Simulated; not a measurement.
Cancellation of cutoff errors in In2Se3

These are results of an electronic-structure code, DFT r2SCAN, scalar-relativistic, plane waves, PAW, not measurements.

```xyz
5
Lattice="3.9754 0.0000 0.0000 1.9861 3.4440 0.0000 0.0164 0.0283 9.8641" Properties=species:S:1:pos:R:3 pbc="T T T"
In    2.0014    1.1738    7.9936
In    3.9765    2.2985    1.8705
Se    0.0000    0.0000    0.0000
Se    1.9886    1.1498    3.1926
Se    3.9893    2.3226    6.6715
```

| Item | Value |
| --- | --- |
| Γ-centred k-mesh | 10×10×4 |
| occupation rule | Gaussian smearing, 0.02 eV |
| spin treatment | unpolarised |

A second cell has all atoms moved and the lattice slightly strained:

```yaml
crystal:
  lattice:
    - [3.99276, 0.03909, -0.00152]
    - [2.02863, 3.50612, -0.04325]
    - [0.01303, -0.09287, 9.96744]
  atoms:
    - { symbol: In, position: [0.35543, 0.33185, 0.81471] }
    - { symbol: In, position: [0.65069, 0.69514, 0.17993] }
    - { symbol: Se, position: [0.00541, 0.01023, 0.00361] }
    - { symbol: Se, position: [0.32110, 0.34796, 0.33082] }
    - { symbol: Se, position: [0.67969, 0.66794, 0.67457] }
```

It ran on a 8×8×4 mesh, another than the first cell's, which shifts the difference by nearly the same amount at every cutoff. Both were run at several values of the cutoff; energies per atom at zero smearing, errors against the largest value (600 eV), which isn't proved converged itself.

| cutoff | error, first cell (meV) | error, second cell (meV) |
| --- | --- | --- |
| 200 eV | 5263.70 | 5252.82 |
| 250 eV | 658.81 | 659.14 |
| 300 eV | 50.80 | 50.70 |
| 350 eV | 3.85 | 3.70 |
| 500 eV | 0.27 | 0.27 |

Problem. At the largest value the second cell lies 37.48 meV/atom above the first. What is the error of that difference at each value, and where does each quantity come within 1 meV/atom?

Solution. The error of the difference is the second cell's error less the first's:
```tsv
cutoff	difference (meV)	its error (meV)
200 eV	26.60	-10.88
250 eV	37.81	0.33
300 eV	37.38	-0.10
350 eV	37.33	-0.15
500 eV	37.48	0.00
```

The first cell's total energy stays within 1 meV/atom from 500 eV on, the difference from 250 eV on. Most of the error cancels, by a factor of about 484 in the median. A missing short wave mostly misdescribes the region near each nucleus, which both cells share; what doesn't cancel comes largely from the change of volume and bonding.

6 further runs of this set aren't shown.

Cost: 12 timed runs behind this (r2SCAN single point; inputs of 5 atoms) took 18 s to 2.1 min of wall time each (median 38 s), on one thread of Intel Xeon 6975P-C (Granite Rapids) or virtual AMD Turin (Zen 5). Launch command: `dft run input.yaml --threads 1 --pin off --max-ram 2560MiB --backend cpu --events-out ev --progress --plain --runs-dir out`. The hosts were shared, and the program was a development build.
